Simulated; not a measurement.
Structure: CuSe2Cl (P2_1/c) from a database structure, at its r2SCAN+rVV10 minimum. It is monoclinic, P2_1/c (No. 14); a = 7.678 Å, b = 4.797 Å, c = 11.318 Å, β = 116.7° in the conventional setting, 23.27 Å³ an atom. Cu is surrounded by 2 Cl at 2.29 Å and 2 Se at 2.35 Å; Se is surrounded by 2 Se at 2.30–2.53 Å and 1 Cu at 2.35 Å; Cl is surrounded by 2 Cu at 2.29 Å.

```
Cu Se Cl
1.0
     7.67698    0.00000   -0.09155
     0.00000    4.79655    0.00000
    -4.97027    0.00000   10.16861
Cu Se Cl
4 8 4
Direct
  0.82271 0.66528 0.75223
  0.17729 0.16528 0.74777
  0.17729 0.33472 0.24777
  0.82271 0.83472 0.25223
  0.70515 0.50004 0.35054
  0.29485 0.00004 0.14946
  0.29485 0.49996 0.64946
  0.70515 0.99996 0.85054
  0.42317 0.67239 0.34609
  0.57683 0.17239 0.15391
  0.57683 0.32761 0.65391
  0.42317 0.82761 0.84609
  0.09432 0.41675 0.88714
  0.90568 0.91675 0.61286
  0.90568 0.58325 0.11286
  0.09432 0.08325 0.38714
```

3 runs of a plane-wave code on this cell differ in the functional (and in the settings that go with it). Levels are in eV from each run's valence top; v1 is the last filled band, c1 the first empty one.

Run A, mean stress +1.2 GPa (compression positive):
```
point     v5     v3     v1    c1    c2    c3
    Γ  -0.68  -0.53  -0.10  1.54  2.04  2.60
    Z  -0.49  -0.31  -0.07  2.28  2.28  3.22
    D  -0.63  -0.43  -0.19  2.42  2.42  3.17
    B  -0.64  -0.60  -0.18  1.92  1.92  2.71
```

Run B, mean stress +0.9 GPa (compression positive):
```
point     v5     v3     v1    c1    c2    c3
    Γ  -0.55  -0.44  -0.13  0.71  1.22  1.64
    Z  -0.45  -0.36  -0.17  1.43  1.43  2.26
    D  -0.55  -0.44  -0.27  1.58  1.58  2.21
    B  -0.56  -0.47  -0.19  1.07  1.07  1.78
```

Run C, mean stress +1.0 GPa (compression positive):
```
point     v5     v3     v1    c1    c2    c3
    Γ  -0.69  -0.54  -0.11  2.23  2.74  3.32
    Z  -0.50  -0.32  -0.07  2.99  2.99  3.95
    D  -0.65  -0.44  -0.20  3.13  3.13  3.90
    B  -0.65  -0.61  -0.18  2.62  2.62  3.43
```

Question: Match the runs to r2SCAN, HSE06, PBE0.

Answer: A is HSE06, B is r2SCAN, C is PBE0. In order of the gap: r2SCAN 0.71, HSE06 1.54, PBE0 2.23 eV.

Calculated for a static, non-magnetic cell.

The runs are scalar-relativistic, without spin-orbit coupling.

The program warns that its thresholds are loose for a hybrid's stress.

The meshes of the hybrids are coarse, so their gaps aren't converged to the digits shown.

Run times: 6 timed runs behind this (inputs of 16 atoms) took 7.4 s to 3.7 min of wall time each (median 24 s), on one NVIDIA H100 GPU, with 2 threads of AMD EPYC 7R13 (Zen 3). For example: r2SCAN single point, 7.4 s; PBE band structure, 7.9 s; r2SCAN+rVV10 relaxation, 31 s; HSE06 single point, 1.9 min; PBE0 single point, 3.7 min. This isn't a like-for-like benchmark. The hosts were shared with other jobs. The program was a development build.
